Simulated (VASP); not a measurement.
Set up this calculation in VASP 6.6.1, as the native input.

```
Task                   : relaxation of cell and atoms
Functional             : RPBE
Potentials or basis    : VASP PAW PBE potentials, release 64 (Cu, Pd)
Cutoff                 : 600 eV
k mesh                 : 12 × 12 × 12
Occupations            : methfessel-paxton, width 0.1 eV
Spin                   : no spin polarisation
Further INCAR settings : ALGO = Normal; EDIFF = 1e-07; IBRION = 2; EDIFFG = -0.005; NSW = 90; ISIF = 3
```

The structure of CuPd (Skaergaardite) lies in POSCAR:

```
CuPd                                    
1.0
    3.0461552403     -0.0000000000      0.0000000000
   -0.0000000000      3.0461552403      0.0000000000
   -0.0000000000     -0.0000000000      3.0461552403
  Cu              Pd            
     1     1
Direct
     0.0000000000000000    0.0000000000000000    1.0000000000000000
     0.5000000000000000    0.5000000000000000    0.5000000000000000
```

One way to write it, as run:

INCAR

```
PREC = Accurate
ENCUT = 600
EDIFF = 1E-7
ISMEAR = 1
SIGMA = 0.1
LREAL = F
LASPH = T
NELM = 80
ALGO = Normal
ISIF = 3
LWAVE = F
LCHARG = F
GGA = RP
IBRION = 2
NSW = 90
EDIFFG = -0.005
```

KPOINTS

```
Automatic mesh
0
Gamma
  12 12 12
```

Potentials or basis: VASP PAW PBE potentials, release 64 (Cu, Pd).

Launch:

```bash
$ cat potpaw_PBE.64/Cu/POTCAR potpaw_PBE.64/Pd/POTCAR > POTCAR
$ mpirun -np 1 vasp_std > vasp.out
```

Results of the run:

```json
{
  "Relaxed volume": "14.15 Å³/atom",
  "Relaxed cell": "a = 3.048 Å, b = 3.048 Å, c = 3.048 Å, α = 90.00°, β = 90.00°, γ = 90.00°",
  "Space group after relaxing (to 0.05 Å)": "Pm-3m (No. 221)",
  "Energy gained by relaxing": "0.0 meV/atom",
  "Ionic steps": "3",
  "Pressure after relaxing": "0.0 GPa",
  "Band gap on the k mesh": "none (metal or under the smearing width)"
}
```

Caveat: the PAW data sets were made with another functional, which shifts forces and pressure a little.

Wall time 25 s on 1 thread of Intel(R) Xeon(R) 6975P-C (Granite Rapids), on a shared host, peak memory 0.18 GiB.
